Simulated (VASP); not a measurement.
# FeH2O2 (P-3m1) in VASP: single point with PBE+D3(BJ)

Aim: the single point of FeH2O2 with PBE+D3(BJ).

All numbers are computed with VASP 6.6.1; they aren't measurements. Logs are shortened: lines on timing, memory, paths and dates and some standing lists are left out, and cuts for length are marked.

## 1. The structure

The structure is trigonal, space group P-3m1 (No. 164). Conventional cell: a = 3.195 Å, b = 3.195 Å, c = 4.569 Å, α = 90.00°, β = 90.00°, γ = 120.00°. Fe (site symmetry -3m) is surrounded by 6 O at 2.13 Å. H (site symmetry 3m) has 1 O at 0.97 Å as nearest neighbours. O (site symmetry 3m) has 1 H at 0.97 Å as nearest neighbours.

The cell comes from a database or a generator and needn't be the stable form of this composition.

## 2. Single point, PBE+D3(BJ), collinear spin, typed start

Input file INCAR:

```
PREC = Accurate
ENCUT = 520
EDIFF = 1E-6
ISMEAR = 0
SIGMA = 0.01
LREAL = F
LASPH = T
NELM = 150
ALGO = Fast
ISIF = 2
LWAVE = F
LCHARG = F
ISPIN = 2
MAGMOM = 3.78 0 0 0 0
LORBIT = 11
LMAXMIX = 4
GGA = PE
IVDW = 12
NBANDS = 23
```

Input file KPOINTS:

```
Automatic mesh
0
Gamma
  12 12 8
```

Input file POSCAR:

```
FeH2O2
1.0
    3.1947250157      0.0000002843      0.0000000000
   -1.5973627541      2.7667128795      0.0000000000
    0.0000000000      0.0000000000      4.5688116891
Fe H O
1 2 2
Direct
    0.0000000000      0.0000000000      0.0000000000
    0.3333333333      0.6666666667      0.5522819776
    0.6666666667      0.3333333333      0.4477180224
    0.3333333333      0.6666666667      0.7652173688
    0.6666666667      0.3333333333      0.2347826312
```

Potentials or basis: VASP PAW PBE potentials, release 64 (Fe, H, O).

Command:

```bash
cat potpaw_PBE.64/Fe/POTCAR potpaw_PBE.64/H/POTCAR potpaw_PBE.64/O/POTCAR > POTCAR
mpirun -np 1 vasp_std > vasp.out
```

OUTCAR:

```text
PREC = Accurate
   ENCUT = 520
   EDIFF = 1E-6
   ISMEAR = 0
   LREAL = F
   LASPH = T
   NELM = 150
   ISIF = 2
   ISPIN = 2
   LORBIT = 11
   GGA = PE
   IVDW = 12
 IVDW          = 12

 ion  position               nearest neighbor table
   1  0.000  0.000  0.000-   4 2.13   5 2.13   4 2.13   5 2.13   5 2.13   4 2.13
   2  0.333  0.667  0.552-   4 0.97
   3  0.667  0.333  0.448-   5 0.97
   4  0.333  0.667  0.765-   2 0.97   1 2.13   1 2.13   1 2.13
   5  0.667  0.333  0.235-   3 0.97   1 2.13   1 2.13   1 2.13

  LATTYP: Found a hexagonal cell.
 ALAT       =     3.1947250157
 C/A-ratio  =     1.4301110946

  Lattice vectors:

 A1 = (   3.1947250157,   0.0000002843,   0.0000000000)
 A2 = (  -1.5973627541,   2.7667128795,   0.0000000000)
 A3 = (   0.0000000000,   0.0000000000,   4.5688116891)

Analysis of symmetry for initial positions (statically):
=====================================================================
 Subroutine PRICEL returns:
 Original cell was already a primitive cell.

 Routine SETGRP: Setting up the symmetry group for a
 hexagonal supercell.

 Subroutine GETGRP returns: Found 12 space group operations
 (whereof 12 operations were pure point group operations)
 out of a pool of 24 trial point group operations.

The static configuration has the point symmetry D_3d.

Analysis of symmetry for dynamics (positions and initial velocities):
=====================================================================
 Subroutine PRICEL returns:
 Original cell was already a primitive cell.

 Routine SETGRP: Setting up the symmetry group for a
 hexagonal supercell.

 Subroutine GETGRP returns: Found 12 space group operations
 (whereof 12 operations were pure point group operations)
 out of a pool of 24 trial point group operations.

The dynamic configuration has the point symmetry D_3d.

Analysis of structural, dynamic, and magnetic symmetry:
=====================================================================
 Subroutine PRICEL returns:
 Original cell was already a primitive cell.

 Routine SETGRP: Setting up the symmetry group for a
 hexagonal supercell.

 Subroutine GETGRP returns: Found 12 space group operations
 (whereof 12 operations were pure point group operations)
 out of a pool of 24 trial point group operations.

The overall configuration has the point symmetry D_3d.

 Subroutine INISYM returns: Found 12 space group operations
 (whereof 12 operations are pure point group operations),
 and found     1 'primitive' translations

----------------------------------------------------------------------------------------

                                     Primitive cell

  volume of cell :      40.3832

  direct lattice vectors                    reciprocal lattice vectors
     3.194725016  0.000000284  0.000000000     0.313015970  0.180719891  0.000000000
    -1.597362754  2.766712879  0.000000000    -0.000000032  0.361439727  0.000000000
     0.000000000  0.000000000  4.568811689     0.000000000  0.000000000  0.218875294

  length of vectors
     3.194725016  3.194725016  4.568811689     0.361439727  0.361439727  0.218875294

  position of ions in fractional coordinates (direct lattice)
     0.000000000  0.000000000  0.000000000
     0.333333333  0.666666667  0.552281978
     0.666666667  0.333333333  0.447718022
     0.333333333  0.666666667  0.765217369
     0.666666667  0.333333333  0.234782631

  ion indices of the primitive-cell ions
   primitive index   ion index
                 1           1
                 2           2
                 3           3
                 4           4
                 5           5

----------------------------------------------------------------------------------------

 KPOINTS: Automatic mesh

Automatic generation of k-mesh.
 Grid dimensions read from file:
 generate k-points for:   12   12    8

 Generating k-lattice:

  Cartesian coordinates                     Fractional coordinates (reciprocal lattice)
     0.026084664  0.015059991  0.000000000     0.083333333  0.000000000  0.000000000
    -0.000000003  0.030119977  0.000000000     0.000000000  0.083333333  0.000000000
     0.000000000  0.000000000  0.027359412     0.000000000  0.000000000  0.125000000

  Length of vectors
     0.030119977  0.030119977  0.027359412

  Shift w.r.t. Gamma in fractional coordinates (k-lattice)
     0.000000000  0.000000000  0.000000000

 Subroutine IBZKPT returns following result:
 ===========================================

 Found    131 irreducible k-points:

 Following reciprocal coordinates:
            Coordinates               Weight
  0.000000  0.000000  0.000000      1.000000
  0.083333 -0.000000  0.000000      6.000000
  0.166667  0.000000  0.000000      6.000000
  0.250000 -0.000000  0.000000      6.000000
  0.333333 -0.000000  0.000000      6.000000
  0.416667 -0.000000  0.000000      6.000000
[... 16 lines left out ...]
  0.166667  0.000000  0.125000      6.000000
  0.000000  0.166667  0.125000      6.000000
 [... further k-points ...]
   k-points           NKPTS =    131   k-points in BZ     NKDIM =    131   number of bands    NBANDS=     23
   number of dos      NEDOS =    301   number of ions     NIONS =      5
   total plane-waves  NPLWV =  20736
   dimension x,y,z NGX =    24 NGY =   24 NGZ =   36
   dimension x,y,z NGXF=    48 NGYF=   48 NGZF=   72
   ions per type =               1   2   2
   NGX,Y,Z   is equivalent  to a cutoff of  12.49, 12.49, 13.10 a.u.
   NGXF,Y,Z  is equivalent  to a cutoff of  24.98, 24.98, 26.20 a.u.
 SYSTEM =  unknown system
   PREC   = accura    normal or accurate (medium, high low for compatibility)
   ISTART =      0    job   : 0-new  1-cont  2-samecut
   ICHARG =      2    charge: 1-file 2-atom 10-const
   ISPIN  =      2    spin polarized calculation?
   LNONCOLLINEAR =      F non collinear calculations
   LSORBIT =      F    spin-orbit coupling
   LASPH  =      T    aspherical Exc in radial PAW
   ENCUT  =  520.0 eV  38.22 Ry    6.18 a.u.   5.94  5.94  8.49*2*pi/ulx,y,z
   NELM   =    150;   NELMIN=  2; NELMDL= -5     # of ELM steps
   EDIFF  = 0.1E-05   stopping-criterion for ELM
   LREAL  =      F    real-space projection
   EDIFFG = 0.1E-04   stopping-criterion for IOM
   NSW    =      0    number of steps for IOM
   IBRION =     -1    ionic relax: 0-MD 1-quasi-New 2-CG
   NFREE  =      0    steps in history (QN), initial steepest desc. (CG)
   ISIF   =      2    stress and relaxation
   ISYM   =      2    0-nonsym 1-usesym 2-fastsym
   POTIM  = 0.5000    time-step for ionic-motion
   TEBEG  =    0.0;   TEEND  =   0.0 temperature during run
   PSTRESS=    0.0 pullay stress
   NELECT =      22.0000    total number of electrons
   NUPDOWN=      -1.0000    fix difference up-down
   EMIN   =  10.00;   EMAX   =-10.00  energy-range for DOS
   EFERMI =   0.00;   METHOD = LEGACY
   ISMEAR =     0;   SIGMA  =   0.01  broadening in eV -4-tet -1-fermi 0-gaus
   EFERMI_NEDOS =   21; number of points for ismear=-14 and -15
   IALGO  =     68    algorithm
   IMIX   =      4    mixing-type and parameters
     AMIX     =   0.40;   BMIX     =  1.00
     AMIX_MAG =   1.60;   BMIX_MAG =  1.00
  volume/ion in A,a.u.               =       8.08        54.50
  Fermi-wavevector in a.u.,A,eV,Ry     =   1.337053  2.526665 24.323298  1.787712
  Thomas-Fermi vector in A             =   2.465632
   LORBIT       =     11    0 simple, 1 ext, 2 COOP (PROOUT), +10 PAW based schemes
   GGA     = PE    functional components
   LHFCALC =     F    Hartree Fock is set to
   AEXX    =    0.0000 exact exchange contribution
   IVDW    =    12    specifies the selected vdW correction
   LEPSILON=     F    determine dielectric tensor
   LRPA    =     F    only Hartree local field effects (RPA)
 spin polarized calculation
 RMM-DIIS sequential band-by-band and
 Gauss-broadening in eV      SIGMA  =   0.01
  energy-cutoff  :      520.00
  volume of cell :       40.38
 maximum number of plane-waves:      1107
   NGX = 11   NGY = 11   NGZ = 17

 number of electron      21.9999995 magnetization       4.0000169

 Free energy of the ion-electron system (eV)
  ---------------------------------------------------
  ext. energy  EPLUGINS =         0.00000000
  ---------------------------------------------------
  free energy    TOTEN  =       -29.43037374 eV

  energy without entropy =      -29.43037374  energy(sigma->0) =      -29.43037374

 E-fermi :   4.1751     XC(G=0): -10.4595

 val. band max:        4.0699301110   @ k =   0.3333   0.3333   0.5000
 cond. band min:       4.2212414904   @ k =   0.1667   0.1667   0.5000
 fundamental gap:      0.1513113794
 Fermi energy:         4.1750578575

 spin component 1

 k-point     1 :       0.0000    0.0000    0.0000
  band No.  band energies     occupation
      1     -18.0149      1.00000
      2     -16.6289      1.00000
      3      -6.6848      1.00000
      4      -2.9606      1.00000
      5      -2.3086      1.00000
      6      -2.3086      1.00000
[... 613 lines left out ...]
     22      19.9865      0.00000
     23      22.5717      0.00000

 [... further k-points ...]

 spin component 2

 k-point     1 :       0.0000    0.0000    0.0000
  band No.  band energies     occupation
      1     -17.7891      1.00000
      2     -16.3973      1.00000
      3      -6.4220      1.00000
      4      -2.8025      1.00000
      5      -1.1453      1.00000
      6      -1.1453      1.00000
[... 613 lines left out ...]
     22      20.5287      0.00000
     23      22.7951      0.00000

 [... further k-points ...]

------------------------ aborting loop because EDIFF is reached ----------------------------------------

 Edisp (eV)   -0.69763

 E8    (eV) :    -0.2304

  FORCE on cell =-STRESS in cart. coord.  units (eV):
  Direction    XX          YY          ZZ          XY          YZ          ZX
  --------------------------------------------------------------------------------------
  -------------------------------------------------------------------------------------
  Total      -0.09537    -0.09537     0.15797     0.00000     0.00000    -0.00000
  in kB      -3.78392    -3.78392     6.26738     0.00000     0.00000    -0.00000
  external pressure =       -0.43 kB  Pullay stress =        0.00 kB

 VOLUME and BASIS-vectors are now :
 -----------------------------------------------------------------------------
  energy-cutoff  :      520.00
  volume of cell :       40.38
      direct lattice vectors                 reciprocal lattice vectors
     3.194725016  0.000000284  0.000000000     0.313015970  0.180719891  0.000000000
    -1.597362754  2.766712879  0.000000000    -0.000000032  0.361439727  0.000000000
     0.000000000  0.000000000  4.568811689     0.000000000  0.000000000  0.218875294

 POSITION                                       TOTAL-FORCE (eV/Angst)
 -----------------------------------------------------------------------------------
      0.00000      0.00000      0.00000        -0.000000     -0.000000     -0.000000
     -0.00000      1.84448      2.52327         0.000000      0.000000     -0.110786
      1.59736      0.92224      2.04554         0.000000     -0.000000      0.110786
     -0.00000      1.84448      3.49613        -0.000000     -0.000000      0.087081
      1.59736      0.92224      1.07268         0.000000      0.000000     -0.087081
 -----------------------------------------------------------------------------------
    total drift:                                0.000000      0.000000     -0.000000

  FREE ENERGIE OF THE ION-ELECTRON SYSTEM (eV)
  ---------------------------------------------------
  free  energy   TOTEN  =       -30.1280054979 eV

  energy  without entropy=      -30.1280054979  energy(sigma->0) =      -30.12800550

 total charge

# of ion       s       p       d       tot
------------------------------------------
    1        0.279   0.351   6.066   6.696
    2        0.619   0.128   0.000   0.746
    3        0.619   0.128   0.000   0.746
    4        1.553   3.564   0.000   5.117
    5        1.553   3.564   0.000   5.117
--------------------------------------------------
tot          4.622   7.734   6.066  18.421

 magnetization (x)

# of ion       s       p       d       tot
------------------------------------------
    1        0.015   0.016   3.584   3.615
    2        0.001   0.003   0.000   0.004
    3        0.001   0.003   0.000   0.004
    4        0.017   0.116   0.000   0.133
    5        0.017   0.116   0.000   0.133
--------------------------------------------------
tot          0.050   0.255   3.584   3.889
```

Run time: 2.1 min. Hardware: 1 thread of Intel Xeon Platinum 8488C (Sapphire Rapids), shared host; peak memory 0.32 GiB.

What came out:

```
Free energy                                           : -30.1280 eV
Pressure                                              : 0.0 GPa
Largest force                                         : 0.111 eV/Å
Band gap on the k mesh                                : 0.15 eV, indirect (least direct gap 0.28 eV)
Net moment                                            : 4.00 μB per cell
Site moments                                          : Fe +3.62; H +0.00; O +0.13 μB
Valence electrons inside the program's atomic spheres : Fe 6.70; H 0.75; O 5.12
Dispersion energy per atom                            : -0.140 eV
```

Forces on the atoms (eV/Å):
```
Fe   0.000  0.000  0.000
H    0.000  0.000 -0.111
H    0.000  0.000  0.111
O    0.000  0.000  0.087
O    0.000  0.000 -0.087
```

Levels at points of the mesh, in eV from the valence-band top:
Spin up:
```
           k point  band 10  band 11  band 12  band 13  band 14  band 15  band 16  band 17
(0.00, 0.00, 0.00)    -3.51    -2.49    -1.29    -1.29     0.53     4.44     8.82    12.92
(0.50, 0.00, 0.00)    -3.38    -2.58    -2.01    -1.05     4.73     6.58     6.94     9.17
(0.00, 0.00, 0.50)    -3.53    -2.56    -1.10    -1.10     2.75     4.13     8.79     9.12
(0.50, 0.00, 0.50)    -3.39    -2.51    -1.93    -1.30     5.18     5.34     7.85     8.39
```
Spin down:
| k point | band 6 | band 7 | band 8 | band 9 | band 10 | band 11 | band 12 | band 13 |
| --- | --- | --- | --- | --- | --- | --- | --- | --- |
| (0.00, 0.00, 0.00) | -5.22 | -3.61 | -3.61 | -0.19 | 0.23 | 0.23 | 0.98 | 1.83 |
| (0.50, 0.00, 0.00) | -5.55 | -4.88 | -4.60 | -0.59 | 0.37 | 0.50 | 1.70 | 2.18 |
| (0.00, 0.00, 0.50) | -5.06 | -3.84 | -3.84 | -0.28 | 0.19 | 0.19 | 1.99 | 1.99 |
| (0.50, 0.00, 0.50) | -5.33 | -5.01 | -4.44 | -0.39 | 0.40 | 0.48 | 1.65 | 2.06 |

Caveat: a cell with one magnetic atom can't hold antiferromagnetic order, which such compounds often take.
